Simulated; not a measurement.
## I: the effect of functional

Crystal: I.

```
CELL_PARAMETERS angstrom
3.56083 -2.34613 0.00000
3.56083 2.34613 0.00000
0.00000 0.00000 9.59352
ATOMIC_POSITIONS crystal
I 0.64930 0.35070 0.38440
I 0.14930 0.85070 0.11560
I 0.35070 0.64930 0.61560
I 0.85070 0.14930 0.88440
```

The cell isn't the ideal one: volume scaled by 0.94.

Alike in all runs:

```yaml
Program: an electronic-structure code
Task: single point
Potentials_or_basis: all-electron LAPW, scalar-relativistic
Basis_error_allowed: 0.002 eV/atom
k_mesh: 7 × 7 × 3
Occupations: fermi-dirac, width 0.05 eV
Spin: no spin polarisation
```

```tsv
functional	cutoff	gap on the mesh (eV)	pressure (GPa)	largest force (eV/Å)
LDA	268 eV (chosen from the basis error)	?	?	?
PBEsol	268 eV (chosen from the basis error)	1.41	1.9	1.36
r2SCAN	267 eV (chosen from the basis error)	1.74	3.3	1.24
```

What does the run with functional LDA give?

gap on the mesh 1.36 eV; pressure 0.8 GPa; largest force 1.31 eV/Å.

Caveats: spin-orbit coupling is left out, which moves the levels of the heavy elements; an odd mesh through Γ misses points on the zone boundary, where band edges often lie; forces of over 1 eV/Å show positions far from the minimum, so gaps and moduli don't describe the material at rest.

Runs at the PBE level aren't shown here.

Wall time of the runs with 4 atoms in the input: LDA single point, 26 s on 2 threads of Arm Neoverse V2; r2SCAN single point, 30 s on 2 threads of Arm Neoverse V2; PBEsol single point, 35 s on 2 threads of Arm Neoverse V1. The times give a sense of scale, and aren't a controlled comparison. The hosts were shared, so the times are rough. The program was a development build.
